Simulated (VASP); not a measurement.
The system is GaP.

```
CELL_PARAMETERS angstrom
3.84172 0.00000 0.00000
-1.92086 3.32703 0.00000
0.00000 0.00000 6.33293
ATOMIC_POSITIONS crystal
Ga 0.33333 0.66667 0.00005
Ga 0.66667 0.33333 0.50005
P 0.33333 0.66667 0.37395
P 0.66667 0.33333 0.87395
```

Measurements of this composition are mostly on another form, of space group No. 216.

| Quantity | Value |
| --- | --- |
| Program | VASP 6.6.1 |
| Task | relaxation of cell and atoms |
| Functional | BLYP |
| Dispersion | D3 |
| Potentials or basis | VASP PAW PBE potentials, release 64 (Ga_d, P) |
| Cutoff | 600 eV |
| k mesh | 8 × 8 × 4 |
| Occupations | fermi-dirac, width 0.05 eV |
| Spin | no spin polarisation |

At the start: pressure 3.6 GPa; volume 20.24 Å³/atom.

Task: How do energy, volume and symmetry change on relaxing?

Result: Over 6 steps the energy falls by 10.0 meV/atom and the volume is 21.13 Å³/atom (+4.4 %); space group P6_3mc (No. 186, to 0.05 Å).

Step by step:
```csv
step,energy change (eV),largest force (eV/Å),pressure (GPa),volume (Å³)
1,0.0000,0.0577,3.56,80.94
2,-0.0321,0.0044,-1.44,86.33
3,-0.0398,0.0220,-0.04,84.61
4,-0.0398,0.0231,0.09,84.54
5,-0.0399,0.0102,0.05,84.53
6,-0.0399,0.0005,0.05,84.52
```

Final structure:
```
CELL_PARAMETERS angstrom
3.89120 0.00000 0.00000
-1.94560 3.36988 0.00000
0.00000 0.00000 6.44535
ATOMIC_POSITIONS crystal
Ga 0.33333 0.66667 0.00062
Ga 0.66667 0.33333 0.50062
P 0.33333 0.66667 0.37338
P 0.66667 0.33333 0.87338
```

Caveat: the PAW data sets were made with another functional, which shifts forces and pressure a little.

The BLYP+D3 cell relaxation behind this (4 atoms in its input) needed 2.8 min of wall time on one MPI rank of Intel Xeon 6975P-C (Granite Rapids). Command: `mpirun -np 1 vasp_std > vasp.out`. The host was shared, so the time is rough.
